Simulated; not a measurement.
## GaNi: course of a relaxation

Method: DFT PBE, scalar-relativistic, plane waves, PAW. (420 eV cutoff, 14×14×14 k-mesh, Gaussian smearing of 0.10 eV, no spin polarisation)

What was changed: uniaxial strain along a, with b, c and atoms relaxed: +2.0 %.

Input:

```yaml
crystal:
  lattice:
    - [2.9764600585, 0.0, 0.0]
    - [0.0, 2.9035076061, 0.0]
    - [0.0, 0.0, 2.9035076061]
  atoms:
    - { symbol: Ga, position: [0.0, 0.0, 0.0] }
    - { symbol: Ni, position: [0.5, 0.5, 0.5] }
basis:
  ecutwfc: 420
kpoints:
  mp_grid: { grid: [14, 14, 14] }
hamiltonian:
  xc: pbe
scf:
  occupations: { method: gaussian, width: 0.1 }
output:
  forces: true
  stress: true
  eigenvalues: true
relax:
  adjacent_minimum: "off"
  f_tol: 0.008
  max_steps: 40
  cell: { stress_tol: 0.015, fix: [a, angles] }
```

F is the free energy. Steps run on the plane waves of an earlier cell, but the last one, and at times one on the way, on a freshly chosen basis, so a repeated geometry can differ a little in energy. The held parts of the cell keep their stress, so P needn't end at zero.

Steps:

```
step F − F(1) (eV) largest force component (eV/Å) V (Å³/atom) P (GPa)
   1         0.0000                           0.000       12.546    -1.44
   2        -0.0007                           0.000       12.485    -0.72
   3        -0.0009                           0.000       12.447    -0.26
   4        -0.0008                           0.000       12.447    -0.25
```

Relaxed structure:

```cif
data_structure
_symmetry_space_group_name_H-M 'P 1'
_symmetry_Int_Tables_number 1
_cell_length_a 2.9765
_cell_length_b 2.8920
_cell_length_c 2.8920
_cell_angle_alpha 90.000
_cell_angle_beta 90.000
_cell_angle_gamma 90.000
_cell_volume 24.89
loop_
_atom_site_label
_atom_site_type_symbol
_atom_site_fract_x
_atom_site_fract_y
_atom_site_fract_z
_atom_site_occupancy
Ga1 Ga 0.00000 0.00000 0.00000 1
Ni1 Ni 0.50000 0.50000 0.50000 1
```

The structure is tetragonal, space group P4/mmm (No. 123). The conventional cell has a = 2.892 Å, b = 2.892 Å, c = 2.976 Å, α = 90.00°, β = 90.00°, γ = 90.00°. Around Ga (site symmetry 4/mmm) lie 8 Ni at 2.53 Å and 6 Ga at 2.89 to 2.98 Å. Ni (site symmetry 4/mmm) has 8 Ga at 2.53 Å and 6 Ni at 2.89 to 2.98 Å as nearest neighbours.

The run converged. The run took roughly 10 core-seconds.